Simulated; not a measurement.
**GaN: clamped-ion strain scan**

Theory: DFT PBE, scalar-relativistic, plane waves, PAW. Cutoff 420 eV, Γ-centred 10×10×10 k-points, Gaussian smearing of 0.05 eV. No spin polarisation. Energies are free energies at this smearing, counted from the undisturbed cell; pressure is positive in compression.

The undisturbed cell (relaxed at this level; this zinc-blende form isn't the usual structure):

```
Ga N
1.0
     0.00000    2.27424    2.27424
     2.27424    0.00000    2.27424
     2.27424    2.27424    0.00000
Ga N
1 1
Direct
  0.00000 0.00000 0.00000
  0.75000 0.75000 0.75000
```

The cell is strained by ε times the Voigt pattern (0, 0, 0, 1, 0, 0) (xx, yy, zz, yz, xz, xy; engineering shear) with fractional coordinates fixed.

| ε | ΔE (meV/atom) |
| --- | --- |
| -0.0600 | 23.4 |
| -0.0300 | 5.8 |
| 0.0000 | 0.0 |
| 0.0075 | 0.4 |
| 0.0150 | 1.4 |
| 0.0225 | 3.3 |
| 0.0375 | 9.1 |
| 0.0450 | 13.1 |
| 0.0525 | 17.9 |

(1) Predict the gap on the mesh (eV) at each point.

## Answers

(1)
| ε | gap on the mesh (eV) |
| --- | --- |
| -0.0600 | 1.37 |
| -0.0300 | 1.47 |
| 0.0000 | 1.54 |
| 0.0075 | 1.53 |
| 0.0150 | 1.51 |
| 0.0225 | 1.49 |
| 0.0375 | 1.45 |
| 0.0450 | 1.42 |
| 0.0525 | 1.40 |

Cost: 9 runs of about 0.41 core-minutes in all, on Intel Xeon 6975P-C (Granite Rapids) (shared hosts).